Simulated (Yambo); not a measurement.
A run of Yambo 5.3.0 is set up as follows.

File bse2.in:

```
optics
bse
bss
rim_cut
em1s
RandQpts= 1000000
RandGvec= 50 RL
Chimod= "HARTREE"
% BndsRnXs
 1 | 43 |
%
NGsBlkXs= 5 Ry
% LongDrXs
 1 | 0 | 0 |
%
BSKmod= "SEX"
BSEmod= "retarded"
BSSmod= "d"
% BSEQptR
 1 | 1 |
%
% BSEBands
 17 | 20 |
%
BSENGexx= 20 Ry
BSENGBlk= 5 Ry
% BEnRange
 0 | 20 | eV
%
% BDmRange
 0.1 | 0.1 | eV
%
BEnSteps= 200
% BLongDir
 1 | 0 | 0 |
%
BSEprop= "abs"
WRbsWF
% KfnQP_E
 0.41 | 1.0 | 1.0 |
%
```

Contents of scf.in:

```
&CONTROL
  calculation = 'scf'
  prefix = 'pwscf'
  outdir = './tmp'
  pseudo_dir = './pseudo'
/
&SYSTEM
  ibrav = 0
  nat = 4
  ntyp = 2
  ecutwfc = 70
  nbnd = 26
  occupations = 'smearing'
  smearing = 'fd'
  degauss = 0.00367493
  force_symmorphic = .true.
/
&ELECTRONS
  conv_thr = 8d-10
  electron_maxstep = 120
  mixing_beta = 0.5
/
ATOMIC_SPECIES
In   114.8180 In.upf
P     30.9738 P.upf
CELL_PARAMETERS angstrom
   4.1681106533    0.0000000000    0.0000000000
  -2.0840553266    3.6096897115    0.0000000000
   0.0000000000    0.0000000000    6.8399900700
ATOMIC_POSITIONS crystal
In     0.3333333333    0.6666666667    0.0001962500
In     0.6666666667    0.3333333333    0.5001962500
P      0.3333333333    0.6666666667    0.3748047500
P      0.6666666667    0.3333333333    0.8748047500
K_POINTS automatic
6 6 4 0 0 0
```

Contents of nscf.in:

```
&CONTROL
  calculation = 'nscf'
  prefix = 'pwscf'
  outdir = './tmp'
  pseudo_dir = './pseudo'
/
&SYSTEM
  ibrav = 0
  nat = 4
  ntyp = 2
  ecutwfc = 70
  nbnd = 98
  occupations = 'fixed'
  force_symmorphic = .true.
/
&ELECTRONS
  conv_thr = 1d-08
  diago_full_acc = .true.
  diago_thr_init = 1d-06
/
ATOMIC_SPECIES
In   114.8180 In.upf
P     30.9738 P.upf
CELL_PARAMETERS angstrom
   4.1681106533    0.0000000000    0.0000000000
  -2.0840553266    3.6096897115    0.0000000000
   0.0000000000    0.0000000000    6.8399900700
ATOMIC_POSITIONS crystal
In     0.3333333333    0.6666666667    0.0001962500
In     0.6666666667    0.3333333333    0.5001962500
P      0.3333333333    0.6666666667    0.3748047500
P      0.6666666667    0.3333333333    0.8748047500
K_POINTS automatic
3 3 2 0 0 0
```

Potentials or basis: PseudoDojo 0.4.1 SR PBEsol standard.

Launch:

```bash
$ OMP_NUM_THREADS=1 pw.x -in scf.in > scf.out
$ OMP_NUM_THREADS=1 pw.x -in nscf.in > nscf.out
$ cd tmp/pwscf.save; p2y; mv SAVE ../..; cd ../..
$ OMP_NUM_THREADS=1 yambo
$ mkdir -p bse2; ln -s $PWD/g0w00/ndb.RIM bse2/
$ OMP_NUM_THREADS=1 yambo -F bse2.in -J bse2 -C bse2_out
$ OMP_NUM_THREADS=1 ypp -J bse2 -C bse2_out -e s -b 1
```

(1) Estimate the lowest exciton energy.

(2) What does it give for the lowest bright exciton energy?

(3) Predict the band gap on the k mesh, mean-field level.

Answers

(1) 0.96 eV.

(2) 0.96 eV.

(3) 0.55 eV, direct.

Caveat: the k mesh is coarse (spacing up to 0.58 Å⁻¹), so the values aren't converged; the scissor is the correction of the direct gap in an earlier G0W0 run on the same states; exciton energies and binding change strongly with the k mesh and aren't converged on this one; spectra need much finer meshes, so this one isn't converged; spin-orbit coupling is left out, which moves the levels of the heavy elements; an odd mesh through Γ misses points on the zone boundary, where band edges often lie.

Timing: the Yambo run behind this (4 atoms in its input) took 24 s of wall time on one thread of Arm Neoverse V1. The host was shared with other jobs. The ground-state run before it isn't counted.
